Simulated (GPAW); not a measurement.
Crystal: ZrSe2.

```
CELL_PARAMETERS angstrom
3.79800 0.00000 0.00000
-1.89900 3.28916 0.00000
0.00000 0.00000 6.19200
ATOMIC_POSITIONS crystal
Zr 0.00000 0.00000 0.00000
Se 0.66667 0.33333 0.75000
Se 0.33333 0.66667 0.25000
```

* Program: GPAW 26.7.0
* Task: relaxation of cell and atoms
* Functional: BLYP
* Potentials or basis: PAW data sets generated in the run's folder for this functional
* Cutoff: 600 eV
* Basis: pw
* k mesh: 8 × 8 × 5
* Occupations: fermi-dirac, width 0.05 eV
* Spin: no spin polarisation

At the start: pressure 5.3 GPa; volume 25.78 Å³/atom.

Task: Where does the relaxation end?

Result: Over 18 steps the energy falls by 58.8 meV/atom and the volume is 40.03 Å³/atom (+55.3 %); space group P-3m1 (No. 164, to 0.05 Å).

The path:
```tsv
step	energy change (eV)	largest force (eV/Å)	pressure (GPa)	volume (Å³)
1	0.0000	0.4150	5.29	77.35
2	-0.0315	0.2192	3.98	78.30
3	-0.0723	0.2576	0.74	81.11
4	-0.0757	0.2886	0.41	81.60
5	-0.0895	0.3135	-0.52	83.73
6	-0.1004	0.2283	-0.78	85.47
7	-0.1082	0.0675	-0.48	86.66
8	-0.1111	0.0309	-0.10	86.86
9	-0.1141	0.1041	0.28	86.90
10	-0.1200	0.1820	0.77	87.19
11	-0.1299	0.2199	1.16	88.24
12	-0.1434	0.1614	1.10	90.78
13	-0.1556	0.0525	0.59	94.98
14	-0.1640	0.0082	0.19	100.52
15	-0.1703	0.0418	0.12	107.95
16	-0.1737	0.0550	0.14	114.08
17	-0.1761	0.0237	0.07	119.44
18	-0.1763	0.0110	-0.02	120.09
```

Final structure:
```xyz
3
Lattice="3.8884 0.0000 0.0000 -1.9442 3.3674 0.0000 0.0000 0.0000 9.1716" Properties=species:S:1:pos:R:3 pbc="T T T"
Zr    0.0000    0.0000    0.0000
Se    1.9442    1.1225    7.6045
Se    0.0000    2.2450    1.5671
```

Caveat: the real-space grid changes only in steps as the cell moves; the volume moved by over 15 % at a fixed basis, so the end points are rough; this functional lacks dispersion, which binds the layers, so the pressure and a relaxed spacing across them are unreliable, and here the layers came unbound; the volume moved by +55 % from the deposited cell, more than functionals usually miss.

The BLYP cell relaxation behind this (3 atoms in its input) took 11 min on one thread of Intel Xeon Platinum 8488C (Sapphire Rapids). The host was shared with other jobs, which can slow a run.
